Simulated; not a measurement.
# HgS: which structure is lowest, part 3 of 4

Which of 2 starting structures gives the lowest energy for HgS? Each is relaxed alike.

DFT PBE, scalar-relativistic, plane waves, PAW. Earlier steps stand in the parts before.

### Step 6. The relaxation (candidate B)

The input, input.yaml:

```yaml
crystal:
  lattice:
    - [4.4307081365, 0.0, 0.0]
    - [-2.2153540683, 3.837105803, 0.0]
    - [0.0, 0.0, 9.745591]
  atoms:
    - { symbol: Hg, position: [0.24155, 0.0, 0.66666667] }
    - { symbol: Hg, position: [0.75845, 0.75845, 0.0] }
    - { symbol: Hg, position: [0.0, 0.24155, 0.33333333] }
    - { symbol: S, position: [0.543488, 0.0, 0.16666667] }
    - { symbol: S, position: [0.456512, 0.456512, 0.5] }
    - { symbol: S, position: [0.0, 0.543488, 0.83333333] }
basis:
  ecutwfc: 420
kpoints:
  mp_grid: { grid: [6, 6, 4] }
hamiltonian:
  xc: pbe
scf:
  occupations: { method: gaussian, width: 0.02 }
output:
  forces: true
  stress: true
  eigenvalues: true
relax:
  adjacent_minimum: "off"
  f_tol: 0.01
  max_steps: 80
  cell: { stress_tol: 0.05 }
```

Command:

```console
$ dft run input.yaml --threads 1 --pin off --max-ram 2560MiB --backend cpu --events-out ev --progress --plain --runs-dir out
```

Output:

```text
Warning: RAYON_NUM_THREADS=1 ignored (pool sized by the plan → 1); use --threads N
Engine: dft, x86_64-unknown-linux-gnu
Pseudopotentials: kind: paw
Pseudopotential: Hg, paw, valence charge 20, recommended cutoff 420 eV (normal), Hg.paw
Pseudopotential: S, paw, valence charge 6, recommended cutoff 420 eV (normal), S.paw
Functional definition: PBE
  parameter kappa = 0.804
  parameter beta = 0.06672455060314922
  exchange = pbe_x(kappa = kappa, mu = beta*pi^2/3)
  correlation = pbe_c(beta = beta)
Crystal: 6 atoms, lattice volume = 165.686 Å³
Basis set: ecut = 420 eV, 3267 PW (Γ), exchange–correlation on 60×60×144 points (8 copies of the dense FFT grid, shifted against one another)
Bands: 47, of which v1, the nominal top of the filled ones, is band 39 counted from 1 (38 counted from 0)
Symmetry: 6 space group operations
Space group: P3221 (ITA 154), of the structure as read, at distance tolerance 5.5e-5 Å
k-points: 24 of 144 (time reversal used)
Non-local potential: Hg, projectors of the file, l = 0: 3, l = 1: 2, l = 2: 2, l = 3: 1
Non-local potential: S, projectors of the file, l = 0: 2, l = 1: 2, l = 2: 2
PAW form: soft (Blöchl's): semilocal exchange-correlation on the pseudo side does not see the compensation charge
PAW one-centre angular grid: Hg, 590 points (default); XC on 64 Gauss nodes
PAW one-centre angular grid: S, 110 points (default); XC on 64 Gauss nodes
Initial density: superposition of atomic densities (neutral atoms: chi_scale 0, normalization atom), corrected by the library's trained network
Initial wavefunctions: pseudopotential atomic-orbital guess
Functional: x = pbe(κ = 0.804, μ = 0.2195149727645171), c = pbe(β = 0.06672455060314922)
SCF iter   1: F=—  HF=-44147.461486 eV  |F-HF|=—  |Δ(HF+E_count)|=         —  Δρ=1.26e-3  dr2=2.23e-3  ethr=1.77e-3  ⟨swp⟩=7.0  Hψ=4683  notcnv=0
preconditioner: auto → Resta (q_TF=auto, 2.406 Å⁻¹)  ε∞=5.6  [insulator: Δε(μ)=1.687 eV  Ē_g=9.891 eV  σ=0.020 eV  W_gap=1.00  n_scr=36 (ndim 8)  ℏωp=21.2 eV  f_vac=0.078  D(μ)=0.00/eV (n_scr^D=0)  ε∞_Penn≈5.6]
SCF iter   2: F=—  HF=-44147.462356 eV  |F-HF|=—  |Δ(HF+E_count)|=   8.70e-4  Δρ=6.64e-4  dr2=3.63e-4  ethr=2.86e-6  ⟨swp⟩=2.0  Hψ=2061  notcnv=0  defer=71
SCF iter   3: F=—  HF=-44147.462828 eV  |F-HF|=—  |Δ(HF+E_count)|=   4.72e-4  Δρ=2.06e-4  dr2=5.52e-5  ethr=4.65e-7  ⟨swp⟩=2.0  Hψ=1398  notcnv=0  defer=71
SCF iter   4: F=—  HF=-44147.462993 eV  |F-HF|=—  |Δ(HF+E_count)|=   1.65e-4  Δρ=4.27e-5  dr2=3.17e-6  ethr=7.07e-8  ⟨swp⟩=2.0  Hψ=1656  notcnv=0  defer=71
SCF iter   5: F=—  HF=-44147.462997 eV  |F-HF|=—  |Δ(HF+E_count)|=   4.53e-6  Δρ=1.42e-5  dr2=4.26e-7  ethr=4.07e-9  ⟨swp⟩=2.0  Hψ=1701  notcnv=0  defer=71
SCF iter   6: F=-44147.462998 eV  HF=-44147.462998 eV  |F-HF|=2.13e-8  |Δ(HF+E_count)|=   4.82e-7  Δρ=3.67e-6  dr2=2.78e-8  ethr=1.28e-10  ⟨swp⟩=9.9  Hψ=4935  notcnv=0
SCF 1 converged in 6 iterations: F = -44147.462998 eV  dr2 = 2.78e-8
relax step   1: F+E_penalty+E_count = -44147.46299786 eV  Δ(F+E_penalty+E_count) = +0.000e0 eV  max|allowed force component| = 1.299e-1 eV/Å  Δτ_max = 0.0000 Å  P = -0.495 GPa  Ω = 165.686 Å³  (6 SCF iters, dr2 threshold 1.00e-7 eV, accepted)
Crystal: 6 atoms, lattice volume = 165.473 Å³
Initial density: handed on by an earlier stage of this run
Initial wavefunctions: those handed on with the density
iter 1 solved again at ethr=1.29e-6 eV; its pass at ethr=3.10e-3 eV (dr2=1.01e-3 eV) is discarded
SCF iter   1: F=—  HF=-44147.467814 eV  |F-HF|=—  |Δ(HF+E_count)|=         —  Δρ=1.09e-3  dr2=9.98e-4  ethr=1.29e-6  ⟨swp⟩=3.0  Hψ=4959  notcnv=0
preconditioner: auto → Resta (q_TF=auto, 2.407 Å⁻¹)  ε∞=5.6  [insulator: Δε(μ)=1.757 eV  Ē_g=9.926 eV  σ=0.020 eV  W_gap=1.00  n_scr=36 (ndim 8)  ℏωp=21.2 eV  f_vac=0.077  D(μ)=0.00/eV (n_scr^D=0)  ε∞_Penn≈5.6]
SCF iter   2: F=—  HF=-44147.467633 eV  |F-HF|=—  |Δ(HF+E_count)|=   1.81e-4  Δρ=5.39e-4  dr2=1.76e-4  ethr=1.28e-6  ⟨swp⟩=2.2  Hψ=1716  notcnv=0
SCF iter   3: F=—  HF=-44147.467735 eV  |F-HF|=—  |Δ(HF+E_count)|=   1.02e-4  Δρ=1.31e-4  dr2=1.47e-5  ethr=2.26e-7  ⟨swp⟩=2.5  Hψ=1715  notcnv=0
SCF iter   4: F=—  HF=-44147.467739 eV  |F-HF|=—  |Δ(HF+E_count)|=   4.39e-6  Δρ=2.09e-5  dr2=1.03e-6  ethr=1.89e-8  ⟨swp⟩=2.4  Hψ=1768  notcnv=0
SCF iter   5: F=-44147.467740 eV  HF=-44147.467740 eV  |F-HF|=6.60e-8  |Δ(HF+E_count)|=   5.35e-7  Δρ=7.35e-6  dr2=9.70e-8  ethr=7.69e-10  ⟨swp⟩=5.5  Hψ=4441  notcnv=0
SCF 2 converged in 5 iterations: F = -44147.467740 eV  dr2 = 9.70e-8
relax step   2: F+E_penalty+E_count = -44147.46773985 eV  Δ(F+E_penalty+E_count) = -4.742e-3 eV  max|allowed force component| = 2.585e-2 eV/Å  Δτ_max = 0.0152 Å  P = -0.008 GPa  Ω = 165.473 Å³  energy of the carried Pulay correction = +3.698e-5 eV  (5 SCF iters, dr2 threshold 6.00e-7 eV, accepted)
Crystal: 6 atoms, lattice volume = 167.097 Å³
iter 1 solved again at ethr=1.44e-6 eV; its pass at ethr=3.10e-3 eV (dr2=1.13e-3 eV) is discarded
SCF iter   1: F=—  HF=-44147.468800 eV  |F-HF|=—  |Δ(HF+E_count)|=         —  Δρ=1.39e-3  dr2=1.10e-3  ethr=1.44e-6  ⟨swp⟩=2.4  Hψ=5117  notcnv=0
preconditioner: auto → Resta (q_TF=auto, 2.403 Å⁻¹)  ε∞=5.5  [insulator: Δε(μ)=1.807 eV  Ē_g=9.928 eV  σ=0.020 eV  W_gap=1.00  n_scr=36 (ndim 8)  ℏωp=21.1 eV  f_vac=0.081  D(μ)=0.00/eV (n_scr^D=0)  ε∞_Penn≈5.5]
SCF iter   2: F=—  HF=-44147.468719 eV  |F-HF|=—  |Δ(HF+E_count)|=   8.02e-5  Δρ=7.38e-4  dr2=3.33e-4  ethr=1.41e-6  ⟨swp⟩=1.0  Hψ=1128  notcnv=0
SCF iter   3: F=—  HF=-44147.468739 eV  |F-HF|=—  |Δ(HF+E_count)|=   1.93e-5  Δρ=7.95e-5  dr2=1.04e-5  ethr=4.27e-7  ⟨swp⟩=2.9  Hψ=1761  notcnv=0
SCF iter   4: F=—  HF=-44147.468822 eV  |F-HF|=—  |Δ(HF+E_count)|=   8.34e-5  Δρ=2.59e-5  dr2=1.47e-6  ethr=1.33e-8  ⟨swp⟩=3.0  Hψ=2075  notcnv=0
SCF iter   5: F=—  HF=-44147.468823 eV  |F-HF|=—  |Δ(HF+E_count)|=   1.09e-6  Δρ=8.06e-6  dr2=1.14e-7  ethr=1.88e-9  ⟨swp⟩=2.1  Hψ=1643  notcnv=0
SCF iter   6: F=-44147.468823 eV  HF=-44147.468823 eV  |F-HF|=9.57e-9  |Δ(HF+E_count)|=   1.13e-7  Δρ=1.90e-6  dr2=6.74e-9  ethr=5.36e-11  ⟨swp⟩=4.1  Hψ=3773  notcnv=0
SCF 3 converged in 6 iterations: F = -44147.468823 eV  dr2 = 6.74e-9
relax step   3: F+E_penalty+E_count = -44147.46882340 eV  Δ(F+E_penalty+E_count) = -1.084e-3 eV  max|allowed force component| = 8.369e-3 eV/Å  Δτ_max = 0.0200 Å  P = +0.072 GPa  Ω = 167.097 Å³  energy of the carried Pulay correction = -2.446e-4 eV  (6 SCF iters, dr2 threshold 4.18e-8 eV, accepted)
Crystal: 6 atoms, lattice volume = 168.226 Å³
Basis set: ecut = 420 eV, 3327 PW (Γ), exchange–correlation on 60×60×144 points (8 copies of the dense FFT grid, shifted against one another)
iter 1 solved again at ethr=1.32e-6 eV; its pass at ethr=3.10e-3 eV (dr2=1.03e-3 eV) is discarded
SCF iter   1: F=—  HF=-44147.468808 eV  |F-HF|=—  |Δ(HF+E_count)|=         —  Δρ=1.10e-3  dr2=6.51e-4  ethr=1.32e-6  ⟨swp⟩=3.0  Hψ=5061  notcnv=0
preconditioner: auto → Resta (q_TF=auto, 2.400 Å⁻¹)  ε∞=5.5  [insulator: Δε(μ)=1.840 eV  Ē_g=9.920 eV  σ=0.020 eV  W_gap=1.00  n_scr=36 (ndim 8)  ℏωp=21.0 eV  f_vac=0.085  D(μ)=0.00/eV (n_scr^D=0)  ε∞_Penn≈5.5]
SCF iter   2: F=—  HF=-44147.468727 eV  |F-HF|=—  |Δ(HF+E_count)|=   8.03e-5  Δρ=5.65e-4  dr2=1.88e-4  ethr=8.35e-7  ⟨swp⟩=1.0  Hψ=1128  notcnv=0
SCF iter   3: F=—  HF=-44147.468722 eV  |F-HF|=—  |Δ(HF+E_count)|=   4.95e-6  Δρ=5.46e-5  dr2=6.35e-6  ethr=2.41e-7  ⟨swp⟩=3.0  Hψ=1835  notcnv=0
SCF iter   4: F=—  HF=-44147.468794 eV  |F-HF|=—  |Δ(HF+E_count)|=   7.12e-5  Δρ=1.84e-5  dr2=6.94e-7  ethr=8.14e-9  ⟨swp⟩=2.6  Hψ=1716  notcnv=0
SCF iter   5: F=—  HF=-44147.468794 eV  |F-HF|=—  |Δ(HF+E_count)|=   6.24e-7  Δρ=3.80e-6  dr2=2.60e-8  ethr=8.89e-10  ⟨swp⟩=2.0  Hψ=1713  notcnv=0
SCF iter   6: F=-44147.468794 eV  HF=-44147.468794 eV  |F-HF|=3.39e-9  |Δ(HF+E_count)|=   3.53e-8  Δρ=1.13e-6  dr2=2.64e-9  ethr=1.90e-11  ⟨swp⟩=4.0  Hψ=3683  notcnv=0
SCF 4 converged in 6 iterations: F = -44147.468794 eV  dr2 = 2.64e-9
relax step   4: F+E_penalty+E_count = -44147.46879428 eV  Δ(F+E_penalty+E_count) = +2.912e-5 eV  max|allowed force component| = 1.347e-2 eV/Å  Δτ_max = 0.0174 Å  P = +0.025 GPa  Ω = 168.226 Å³  energy of the carried Pulay correction = -4.388e-4 eV  (6 SCF iters, dr2 threshold 1.48e-8 eV, accepted)
Crystal: 6 atoms, lattice volume = 168.999 Å³
iter 1 solved again at ethr=2.51e-7 eV; its pass at ethr=3.10e-3 eV (dr2=1.96e-4 eV) is discarded
SCF iter   1: F=—  HF=-44147.468616 eV  |F-HF|=—  |Δ(HF+E_count)|=         —  Δρ=3.49e-4  dr2=1.06e-4  ethr=2.51e-7  ⟨swp⟩=2.4  Hψ=4893  notcnv=0
preconditioner: auto → Resta (q_TF=auto, 2.398 Å⁻¹)  ε∞=5.5  [insulator: Δε(μ)=1.832 eV  Ē_g=9.914 eV  σ=0.020 eV  W_gap=1.00  n_scr=36 (ndim 8)  ℏωp=21.0 eV  f_vac=0.087  D(μ)=0.00/eV (n_scr^D=0)  ε∞_Penn≈5.5]
SCF iter   2: F=—  HF=-44147.468609 eV  |F-HF|=—  |Δ(HF+E_count)|=   6.76e-6  Δρ=1.92e-4  dr2=3.46e-5  ethr=1.36e-7  ⟨swp⟩=1.0  Hψ=1128  notcnv=0
SCF iter   3: F=—  HF=-44147.468699 eV  |F-HF|=—  |Δ(HF+E_count)|=   9.03e-5  Δρ=2.09e-5  dr2=8.36e-7  ethr=4.44e-8  ⟨swp⟩=2.0  Hψ=1776  notcnv=0
SCF iter   4: F=—  HF=-44147.468725 eV  |F-HF|=—  |Δ(HF+E_count)|=   2.54e-5  Δρ=8.45e-6  dr2=1.21e-7  ethr=1.07e-9  ⟨swp⟩=2.0  Hψ=1656  notcnv=0
SCF iter   5: F=—  HF=-44147.468725 eV  |F-HF|=—  |Δ(HF+E_count)|=   1.01e-7  Δρ=2.78e-6  dr2=1.28e-8  ethr=1.55e-10  ⟨swp⟩=2.0  Hψ=1704  notcnv=0
SCF iter   6: F=-44147.468725 eV  HF=-44147.468725 eV  |F-HF|=7.13e-10  |Δ(HF+E_count)|=   1.20e-8  Δρ=5.01e-7  dr2=3.90e-10  ethr=1.45e-11  ⟨swp⟩=4.0  Hψ=3744  notcnv=0
SCF 5 converged in 6 iterations: F = -44147.468725 eV  dr2 = 3.90e-10
relax step   5: F+E_penalty+E_count = -44147.46872471 eV  Δ(F+E_penalty+E_count) = +6.956e-5 eV  max|allowed force component| = 8.742e-3 eV/Å  Δτ_max = 0.0065 Å  P = -0.016 GPa  Ω = 168.999 Å³  energy of the carried Pulay correction = -5.709e-4 eV  (6 SCF iters, dr2 threshold 1.13e-8 eV, accepted)
Initial wavefunctions: pseudopotential atomic-orbital guess (no wavefunctions were taken with the density)
iter 1 solved again at ethr=4.17e-7 eV; its pass at ethr=3.10e-3 eV (dr2=3.25e-4 eV) is discarded
SCF iter   1: F=—  HF=-44147.466854 eV  |F-HF|=—  |Δ(HF+E_count)|=         —  Δρ=2.15e-4  dr2=2.08e-6  ethr=4.17e-7  ⟨swp⟩=3.0  Hψ=7403  notcnv=0
preconditioner: auto → Resta (q_TF=auto, 2.398 Å⁻¹)  ε∞=5.5  [insulator: Δε(μ)=1.834 eV  Ē_g=9.914 eV  σ=0.020 eV  W_gap=1.00  n_scr=36 (ndim 8)  ℏωp=21.0 eV  f_vac=0.087  D(μ)=0.00/eV (n_scr^D=0)  ε∞_Penn≈5.5]
SCF iter   2: F=—  HF=-44147.468686 eV  |F-HF|=—  |Δ(HF+E_count)|=   1.83e-3  Δρ=1.09e-4  dr2=5.00e-7  ethr=2.66e-9  ⟨swp⟩=2.0  Hψ=1750  notcnv=0
SCF iter   3: F=—  HF=-44147.469270 eV  |F-HF|=—  |Δ(HF+E_count)|=   5.84e-4  Δρ=7.87e-6  dr2=8.74e-9  ethr=6.41e-10  ⟨swp⟩=2.0  Hψ=1767  notcnv=0
SCF iter   4: F=—  HF=-44147.469273 eV  |F-HF|=—  |Δ(HF+E_count)|=   2.81e-6  Δρ=7.96e-7  dr2=7.67e-10  ethr=1.12e-11  ⟨swp⟩=2.0  Hψ=1758  notcnv=0
SCF iter   5: F=—  HF=-44147.469273 eV  |F-HF|=—  |Δ(HF+E_count)|=   6.47e-9  Δρ=2.27e-7  dr2=1.85e-10  ethr=1.00e-12  ⟨swp⟩=2.0  Hψ=1772  notcnv=0
SCF iter   6: F=-44147.469273 eV  HF=-44147.469273 eV  |F-HF|=2.91e-11  |Δ(HF+E_count)|=  9.46e-11  Δρ=1.15e-7  dr2=3.97e-11  ethr=1.00e-12  ⟨swp⟩=4.0  Hψ=3690  notcnv=0
SCF 6 converged in 6 iterations: F = -44147.469273 eV  dr2 = 3.97e-11
relax step   6: F+E_penalty+E_count = -44147.46927256 eV  Δ(F+E_penalty+E_count) = -5.478e-4 eV  max|allowed force component| = 8.705e-3 eV/Å  Δτ_max = 0.0000 Å  P = -0.018 GPa  Ω = 168.999 Å³  stress off target by 3.53e-2 GPa  SCF on the basis re-selected at this cell (its energy is not comparable with the rows above)  (6 SCF iters)
basis re-selected at this cell: Δ(F+E_penalty+E_count) = -5.478e-4 eV, ΔP = -0.001 GPa vs the last step (what re-selecting the basis moved, of the pressure what is left beyond the Pulay correction that the steps carried, after the strain that the cell walked since its last selection, with what the two solves' SCF thresholds leave and, on support functions, any second-order correction that the steps lacked; it is no measure of the basis error at this ecutwfc). This SCF's stress stands 3.53e-2 GPa from its target on what of the cell is left free (relax.cell.stress_tol is 5.00e-2 GPa) and its largest allowed force component is 8.71e-3 eV/Å (relax.f_tol is 1.00e-2 eV/Å): within both
SCF converged after 6 iterations
Free energy (F): -44147.469273 eV
Harris-Foulkes:  -44147.469273 eV  (|F-HF|=2.91e-11)
Internal energy: -44147.469273 eV  (E = F + TS)
E sigma→0 (E₀):  -44147.469273 eV
Fermi energy:    7.142564 eV
--- Per-component energies (eV) ---
  E_band       = -1605.545655
  E_kinetic    = 2125.604106
  E_local      = -10790.481611  (includes V_loc(G=0)·N_el)
  E_nonlocal   = 302.840131
  E_hartree    = 4569.606176
  E_xc         = -949.572236
  E_vxc        = -1044.847708  (∫ρ·V_xc dr)
  E_paw        = -31633.387106  (= ΣΔE_a)
  E_vpaw       = -1337.875656  (= ΣTr[D̂ρ^β])
  E_aug_tail   = 0.002756  (compensation charges beyond the density's cutoff)
  E_ewald      = -7772.081487
  E_smearing   = -0.000000  (= −TS)
  E_closure    = 0.000000  (closes the sum)
  Σ components = -44147.469273   (vs F -44147.469273, Δ=0.00e0)
--- Forces (eV/Å), atoms counted from 1 ---
  atom   1  Hg    -0.00635134    -0.00000000    -0.00000000
  atom   2  Hg     0.00317567     0.00550042     0.00000000
  atom   3  Hg     0.00317567    -0.00550042     0.00000000
  atom   4  S     -0.00870550    -0.00000000     0.00000000
  atom   5  S      0.00435275     0.00753918    -0.00000000
  atom   6  S      0.00435275    -0.00753918    -0.00000000
  max |Σ_I F_I| component: 4.63e-17 eV/Å
--- Stress (GPa, compression-positive) ---
       -0.008746      -0.000000       0.000000
       -0.000000      -0.008746       0.000000
        0.000000       0.000000      -0.035346
  P = ⅓ Tr σ = -0.0176 GPa (-0.176 kbar)
--- Band table (eV; the first three rows and the last of 24) ---
  k-point 0: bands = ["-107.7335", "-107.7335", "-107.7335", "-56.3253", "-56.3253", "-56.3238", "-56.1202", "-56.1199", "-56.1199", "-56.1084", "-56.1084", "-56.1080", "-6.4050", "-5.5459", "-5.5459", "-0.6328", "-0.6328", "-0.1275", "-0.0780", "-0.0780", "0.1244", "0.2910", "0.3660", "0.3660", "0.5730", "0.5730", "0.5939", "0.5939", "0.6810", "0.6913", "2.6547", "2.6547", "4.5303", "4.6600", "5.0133", "5.0133", "6.1390", "6.1903", "6.1903", "8.0591", "9.7517", "9.7517", "10.9099", "10.9099", "11.7553", "12.7407", "12.7407"]
  k-point 1: bands = ["-107.7335", "-107.7335", "-107.7335", "-56.3257", "-56.3248", "-56.3240", "-56.1202", "-56.1200", "-56.1199", "-56.1085", "-56.1083", "-56.1080", "-6.3414", "-5.8761", "-5.2567", "-1.0055", "-0.3334", "-0.1757", "-0.0202", "0.0067", "0.1915", "0.2652", "0.2759", "0.3731", "0.5570", "0.5684", "0.6070", "0.6279", "0.6718", "0.6838", "2.6191", "2.8562", "3.9638", "4.9805", "4.9990", "5.0517", "6.1449", "6.1708", "6.2259", "8.2800", "9.4226", "9.6027", "10.8232", "11.5305", "11.7968", "12.3555", "13.2400"]
  k-point 2: bands = ["-107.7335", "-107.7335", "-107.7335", "-56.3258", "-56.3243", "-56.3243", "-56.1201", "-56.1201", "-56.1198", "-56.1085", "-56.1081", "-56.1081", "-6.1574", "-6.1574", "-5.1359", "-1.1676", "-0.2450", "-0.2450", "0.1336", "0.1473", "0.1645", "0.1645", "0.3017", "0.3017", "0.5551", "0.5568", "0.6453", "0.6453", "0.6612", "0.6612", "2.6243", "3.3166", "3.3166", "4.9980", "5.0792", "5.0792", "6.1245", "6.2197", "6.2197", "8.8239", "8.8239", "9.4692", "10.8653", "11.9148", "11.9148", "12.6357", "12.6357"]
  k-point 23: bands = ["-107.7335", "-107.7335", "-107.7335", "-56.3258", "-56.3244", "-56.3244", "-56.1202", "-56.1202", "-56.1199", "-56.1085", "-56.1082", "-56.1082", "-5.8808", "-5.8808", "-5.2652", "-1.0591", "-0.1116", "-0.1116", "0.1318", "0.2488", "0.2488", "0.3157", "0.4040", "0.4040", "0.6021", "0.6036", "0.6590", "0.6590", "0.7370", "0.7370", "2.7677", "2.7677", "2.8126", "4.2308", "4.2308", "4.5105", "5.0204", "5.0204", "5.6920", "9.4242", "9.7424", "9.7424", "11.1051", "11.1051", "11.4107", "12.3262", "12.9126"]
--- Relaxed structure (5 steps of the walk, 5 accepted, 1 SCFs on fresh bases) ---
  F+E_penalty+E_count = -44147.46927256 eV   max|allowed force component| = 8.705e-3 eV/Å   (the final SCF, on the basis selected at the relaxed cell)
  cell:  # Å, volume = 168.9991 Å³
    - [4.468667014452114, 2.911474846048123e-11, -1.653701886326491e-18]
    - [-2.234333507251271, 3.8699791555545366, 4.819643541948639e-19]
    - [-3.637410030960712e-18, -8.759528170815601e-19, 9.772322161453243]
  atoms:
    - { symbol: Hg, position: [0.23023805544662698, -4.872448798115857e-19, 0.6666666666666667] }
    - { symbol: Hg, position: [0.769761944553373, 0.7697619445533728, -1.2828493363224975e-19] }
    - { symbol: Hg, position: [-2.7446524347298198e-17, 0.23023805544662704, 0.33333333333333337] }
    - { symbol: S, position: [0.5542680904964209, 5.6193682928712965e-19, 0.16666666666666669] }
    - { symbol: S, position: [0.4457319095035792, 0.4457319095035794, 0.5000000000000001] }
    - { symbol: S, position: [7.726281708267915e-19, 0.5542680904964208, 0.8333333333333337] }
```

Wall time 89 s (1 thread of Intel Xeon Platinum 8375C at 2.90GHz (Ice Lake), shared host); peak memory 0.47 GiB.

Step by step:

```
step  energy from step 1 (eV/cell)  largest force component (eV/Å)  pressure (GPa)  volume (Å³)
   1                        0.0000                          0.1299           -0.49       165.69
   2                       -0.0047                          0.0259           -0.01       165.47
   3                       -0.0058                          0.0084            0.07       167.10
   4                       -0.0058                          0.0135            0.03       168.23
   5                       -0.0057                          0.0087           -0.02       169.00
   6                       -0.0063                          0.0087           -0.02       169.00
```

Step 1 is the start. Step 6 repeats the geometry before it on a plane-wave basis chosen anew for that cell, so its energy need not be comparable with the rows above.

|  | before | after | change |
| --- | --- | --- | --- |
| a (Å) | 4.431 | 4.469 | +0.9 % |
| b (Å) | 4.431 | 4.469 | +0.9 % |
| c (Å) | 9.746 | 9.772 | +0.3 % |
| volume (Å³/atom) | 27.61 | 28.17 | +2.0 % |
| shortest distance (Å) | 2.390 | 2.373 | -0.7 % |
| space group (0.01 Å) | P3_221 | P3_221 | same |

Forces and stress were held to the start's 6 operations: a distortion of lower symmetry was not tested.

(Continued in part 4 of 4.)
